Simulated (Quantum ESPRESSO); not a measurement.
Here is a Quantum ESPRESSO 7.5 calculation.

Contents of pw.in:

```
&CONTROL
  calculation = 'scf'
  prefix = 'pwscf'
  outdir = './tmp'
  pseudo_dir = './pseudo'
  tprnfor = .true.
  tstress = .true.
  disk_io = 'nowf'
/
&SYSTEM
  ibrav = 0
  nat = 4
  ntyp = 2
  ecutwfc = 55
  ecutrho = 440
  nbnd = 26
  occupations = 'smearing'
  smearing = 'fd'
  degauss = 0.00367493
/
&ELECTRONS
  conv_thr = 8d-10
  electron_maxstep = 120
  mixing_beta = 0.5
/
ATOMIC_SPECIES
Se    78.9710 Se_pbe_v1.uspp.F.UPF
Ti    47.8670 ti_pbe_v1.4.uspp.F.UPF
CELL_PARAMETERS angstrom
   3.5590000000    0.0000000000    0.0000000000
  -1.7795000000    3.0821844121    0.0000000000
   0.0000000000    0.0000000000    6.2200000000
ATOMIC_POSITIONS crystal
Se     0.6565190000    0.3386410000    0.7469980000
Se     0.3336700000    0.6599050000    0.2480840000
Ti    -0.0009850000   -0.0047120000    0.5036160000
Ti    -0.0126920000    0.0060950000   -0.0012750000
K_POINTS automatic
9 9 5 0 0 0
```

Potentials or basis: SSSP 1.3 efficiency PBE.

Run with:

```bash
$ OMP_NUM_THREADS=1 pw.x -in pw.in > pw.out
```

Estimate the pressure.

4.8 GPa.

Estimate the largest force.

0.477 eV/Å.

What does it give for the band gap on the k mesh?

None (metal or under the smearing width).

Forces in eV/Å, atoms in the order of the input:
```
Se   0.228 -0.155  0.220
Se  -0.317  0.191  0.120
Ti  -0.255  0.147 -0.375
Ti   0.344 -0.183  0.036
```

Cost: the PBE single point behind this (4 atoms in its input) took 5.7 min (wall time) on one thread of Arm Neoverse V1. The host was shared with other jobs.
